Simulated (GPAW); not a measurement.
Zn:

```
CELL_PARAMETERS angstrom
2.67000 0.00000 0.00000
-1.33500 2.31229 0.00000
0.00000 0.00000 4.96600
ATOMIC_POSITIONS crystal
Zn 0.66667 0.33333 0.75000
Zn 0.33333 0.66667 0.25000
```

| Property | Result |
| --- | --- |
| Program | GPAW 26.7.0 |
| Task | relaxation of cell and atoms |
| Functional | revPBE |
| Potentials or basis | the program's PAW data sets (release 1.2.1) made for this functional |
| Cutoff | 600 eV |
| Basis | pw |
| k mesh | 8 × 8 × 4 |
| Occupations | fermi-dirac, width 0.05 eV |
| Spin | no spin polarisation |

At the start: pressure 1.5 GPa; volume 15.33 Å³/atom.

Task: How do energy, volume and symmetry change on relaxing?

Result: Over 22 steps the energy falls by 25.2 meV/atom and the volume is 15.31 Å³/atom (-0.1 %); space group P6_3/mmc (No. 194, to 0.05 Å).

Step by step:
```tsv
step	energy change (eV)	largest force (eV/Å)	pressure (GPa)	volume (Å³)
1	0.0000	0.0000	1.55	30.66
2	-0.0018	0.0000	1.32	30.73
3	-0.0051	0.0000	0.89	30.85
4	-0.0094	0.0000	0.34	31.02
5	-0.0142	0.0000	-0.20	31.18
6	-0.0180	0.0000	-0.65	31.32
7	-0.0193	0.0000	-0.94	31.39
8	-0.0194	0.0000	-1.16	31.36
9	-0.0258	0.0000	-1.26	31.22
10	-0.0399	0.0000	-0.89	30.97
11	-0.0497	0.0000	-0.16	30.61
12	-0.0461	0.0000	0.86	30.23
13	-0.0465	0.0000	0.81	30.25
14	-0.0471	0.0000	0.70	30.28
15	-0.0480	0.0000	0.56	30.34
16	-0.0489	0.0000	0.38	30.41
17	-0.0497	0.0000	0.19	30.48
18	-0.0502	0.0000	0.00	30.56
19	-0.0504	0.0000	-0.17	30.62
20	-0.0504	0.0000	-0.17	30.62
21	-0.0504	0.0000	-0.17	30.62
22	-0.0504	0.0000	-0.16	30.62
```

Final structure:
```yaml
crystal:
  lattice:
    - [2.77218, 0.00000, 0.00000]
    - [-1.38609, 2.40078, 0.00000]
    - [0.00000, 0.00000, 4.60034]
  atoms:
    - { symbol: Zn, position: [0.66667, 0.33333, 0.75000] }
    - { symbol: Zn, position: [0.33333, 0.66667, 0.25000] }
```

Caveat: the real-space grid changes only in steps as the cell moves.

Time and hardware: the revPBE cell relaxation behind this (2 atoms in its input) took 3.5 min of wall time on one thread of Arm Neoverse V2. The host was shared with other jobs, which can slow a run.
